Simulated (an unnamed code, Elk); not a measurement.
## Deep levels in LuTe

```
CELL_PARAMETERS angstrom
0.00000 3.00691 3.00691
3.00691 0.00000 3.00691
3.00691 3.00691 0.00000
ATOMIC_POSITIONS crystal
Lu 0.00000 0.00000 0.00000
Te 0.50000 0.50000 0.50000
```

Atoms are numbered in the order listed.

The cell is the one relaxed in the Materials Project (mp-1254), not relaxed further here; entries there can be hypothetical.

Theory: Elk 11.2.3 with local patches, DFT, PBE, all-electron APW+lo, Dirac cores, scalar-relativistic bands.

The runs use a Γ-centred 10×10×10 k mesh, Fermi–Dirac smearing of 0.0544 eV, R·Kmax = 8 on the mean sphere radius, lmax = 10, no spin polarisation; the unnamed code's LAPW agrees with Elk's plain run of this crystal in finding no gap (where the two part, Elk's levels and gaps are left out).

Levels are Kohn–Sham eigenvalues in eV below the Fermi level. Cores are solved by the Dirac equation on point nuclei, without Breit or QED terms; the bands are scalar-relativistic. These are initial-state values: measured binding energies are usually larger (except deep s levels of the heaviest atoms), while splittings and shifts carry over better.

Te2 (sphere radius 2.52 bohr, 49.90 e inside): 1s 31603.5, 2s 4841.9, 2p1/2 4536.1, 2p3/2 4261.6, 3s 960.74, 3p1/2 835.06, 3p3/2 783.89, 3d3/2 562.28, 3d5/2 551.59, 4s 160.71, 4p1/2 117.53, 4p3/2 107.82

**Question.** List the core levels of Lu1.

**Answer.** 1s 63162.2, 2s 10742.4, 2p1/2 10252.0, 2p3/2 9134.4, 3s 2432.0, 3p1/2 2215.3, 3p3/2 1976.92, 3d3/2 1609.65, 3d5/2 1557.61, 4s 481.60, 4p1/2 393.40, 4p3/2 339.16, 4d3/2 194.29, 4d5/2 184.38.

**Question.** What are the spin–orbit splittings of the core shells of Lu1?

**Answer.** 2p 1117.6 eV, 3p 238.4 eV, 3d 52.0 eV, 4p 54.2 eV, 4d 9.9 eV.

Shifts from these values (positive: deeper below the Fermi level) under changes of the run:

| change | Lu1 1s (eV) | Lu1 4d5/2 (eV) | Te2 1s (eV) | Te2 4p3/2 (eV) |
| --- | --- | --- | --- | --- |
| volume scaled by 1.03 | +0.08 | +0.08 | 0.00 | -0.01 |
| functional PBEsol | -24.19 | -0.22 | -16.02 | -0.22 |
| functional LDA | -55.08 | -0.39 | -36.03 | -0.47 |
| volume scaled by 1.06 | +0.16 | +0.15 | +0.01 | -0.02 |

Wall-clock times with 2 atoms in the input: unnamed code, 28 s on one thread of Arm Neoverse V2. Some hosts were shared with other jobs. The unnamed code was a development build.
